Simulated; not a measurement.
# SnPt3: further runs on the relaxed cell

An exercise on one series of results from a longer session: the logs are not shown, and one member is left open.

Method: DFT r2SCAN, scalar-relativistic, plane waves, PAW.

1 further run of the same task is left out (set aside as unsound or not needed).

### Starting point

The structure is cubic, space group Pm-3m (No. 221). The conventional cell has a = 4.025 Å, b = 4.025 Å, c = 4.025 Å, α = 90.00°, β = 90.00°, γ = 90.00°. Sn (site symmetry m-3m) has 12 Pt at 2.85 Å as nearest neighbours. Pt (site symmetry 4/mmm) is surrounded by 4 Sn at 2.85 Å and 8 Pt at 2.85 Å.

As a file:

```cif
data_structure
_symmetry_space_group_name_H-M 'Pm-3m'
_symmetry_Int_Tables_number 221
_cell_length_a 4.0251
_cell_length_b 4.0251
_cell_length_c 4.0251
_cell_angle_alpha 90.000
_cell_angle_beta 90.000
_cell_angle_gamma 90.000
_cell_volume 65.21
loop_
_atom_site_label
_atom_site_type_symbol
_atom_site_symmetry_multiplicity
_atom_site_Wyckoff_symbol
_atom_site_fract_x
_atom_site_fract_y
_atom_site_fract_z
_atom_site_occupancy
Sn1 Sn 1 a 0.00000 0.00000 0.00000 1
Pt1 Pt 3 c 0.00000 0.50000 0.50000 1
```

It is the result of an earlier relaxation at this level (volume 16.30 Å³/atom; gap on the mesh: none (metal)).

The first run:

File input.yaml:

```yaml
crystal:
  lattice:
    - [4.0251362846, 0.0, 0.0]
    - [0.0, 4.0251362846, 0.0]
    - [0.0, 0.0, 4.0251362846]
  atoms:
    - { symbol: Sn, position: [0.0, 0.0, 0.0] }
    - { symbol: Pt, position: [0.0, 0.5, 0.5] }
    - { symbol: Pt, position: [0.5, 0.0, 0.5] }
    - { symbol: Pt, position: [0.5, 0.5, 0.0] }
basis:
  ecutwfc: 500
kpoints:
  mp_grid: { grid: [10, 10, 10] }
  band_path:
    path:
      - [[0.0, 0.0, 0.0], [0.0, 0.5, 0.0], [0.5, 0.5, 0.0], [0.0, 0.0, 0.0], [0.5, 0.5, 0.5], [0.0, 0.5, 0.0]]
      - [[0.5, 0.5, 0.5], [0.5, 0.5, 0.0]]
    npoints: 14
hamiltonian:
  xc: r2scan
scf:
  occupations: { method: gaussian, width: 0.1 }
  n_extra_bands: 10
output:
  forces: true
  stress: true
  eigenvalues: true
  populations: true
  dos: { projected: true, de: 0.02, nscf_kmesh: { grid: [15, 15, 15] } }
  bader: true
  write_density: true
  write_potential: true
  elf: true
  volumetric_format: npy
```

Started as:

```sh
$ dft run input.yaml --threads 1 --pin off --max-ram 2560MiB --backend cpu --events-out ev --progress --plain --runs-dir out
```

Among the steps run: Static run: bands, density of states and charges; The cell as listed, for comparison; The cell scaled to 0.97 of its volume; The cell scaled to 1.03 of its volume; The cell scaled to 0.94 of its volume; The cell scaled to 1.06 of its volume; Point at V/V0 = 0.91; Volume × 1.10; The cell scaled to 0.88 of its volume.

One table of the session follows, with a row left open; its other results are not shown here.

It belongs to the step «Equation of state». 

```
volume (Å³/atom)  energy above the lowest point (meV/atom)  pressure (GPa)
          14.347                                     212.6           39.81
          14.836                                     111.4           26.89
          15.325                                      46.2           16.18
          15.814                                      10.8            7.33
          16.304                                       0.0            0.00
          16.793                                         ?               ?
          17.282                                      35.8          -11.00
          17.934                                      91.8          -16.25
```

**Question.** Estimate the row for volume (Å³/atom) = 16.793.

Worked estimate for «energy above the lowest point (meV/atom)». A straight line through the neighbours (16.304, 0.0) and (17.282, 35.8) gives 0.0 + (35.8 − 0.0) × (16.793 − 16.304) / (17.282 − 16.304) = 17.9; a parabola fitted to 4 rows on both sides gives 9.9.

As computed: energy above the lowest point (meV/atom): 9.5; pressure (GPa): -6.04. In «energy above the lowest point (meV/atom)» the line misses by +8.4 and the parabola by +0.4.

Wall time of the runs with 4 atoms in the input, where recorded: r2SCAN single point (9 runs), 8.2 to 41 s each; r2SCAN cell relaxation, 43 s. They ran on one thread of Intel Xeon 6975P-C (Granite Rapids) or Intel Xeon at 2.5 GHz (Skylake/Cascade Lake). This isn't a like-for-like benchmark. The hosts were shared with other jobs. The program was a development build.
